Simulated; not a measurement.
This input for KNi2S2 was spoiled on purpose:

```yaml
crystal:
  lattice:
    - [-1.9122559249, 1.9122559249, 6.3081437972]
    - [1.9122559249, -1.9122559249, 6.3081437972]
    - [1.9122559249, 1.9122559249, -6.3081437972]
  atoms:
    - { symbol: K, position: [0.0, 0.0, 0.0] }
    - { symbol: Ni, position: [0.75, 0.25, 0.5], spin: 2.0 }
    - { symbol: Ni, position: [0.25, 0.75, 0.5], spin: 2.0 }
    - { symbol: S, position: [0.3457121889, 0.3457121889, 0.0] }
    - { symbol: S, position: [0.6542878111, 0.6542878111, 0.0] }
basis:
  ecutwfc: 420
  ecutrho_ratio: 4
kpoints:
  mp_grid: { grid: [10, 10, 10], kspacing: 0.3 }
hamiltonian:
  xc: pbe
scf:
  occupations: { method: gaussian, width: 0.05 }
  max_iter: 75
output:
  forces: true
  stress: true
magnetization:
  spin_polarized: true
```

Launched as:
```sh
dft run input.yaml --threads 4 --pin off --max-ram 7168MiB --backend cpu --events-out ev --progress --plain --runs-dir out
```

Question: What is wrong with it?

Answer: Both a mesh and a spacing. Against the sound input: kpoints.mp_grid.kspacing: 0.3 (the cap on iterations is only a precaution).

What the program printed:

```
Error: invalid value for `kpoints.mp_grid.kspacing`: mutually exclusive with `grid` — set one or the other
```

The input was refused before any iteration. Cost: 0.05 s on 4 threads of Arm Neoverse V2 (shared host), peak memory 0.076 GiB. The run before the change (PBE, 420 eV, 10×10×10 mesh) gave:

| run | P (GPa) | gap on the mesh (eV) | cell moment (μB) | largest force component (eV/Å) |
| --- | --- | --- | --- | --- |
| sound | 0.0 | metal | 1.11 | 0.003 |

The two runs also differ in their start: the sound one had the moments 0.00, 0.45, 0.45, 0.00, 0.00 μB typed, and went on from the state of an earlier run.

The chain of runs began from a cell as deposited in COD, expanded in volume.

Of that run: The run wasn't fully tested for a lower electronic state.
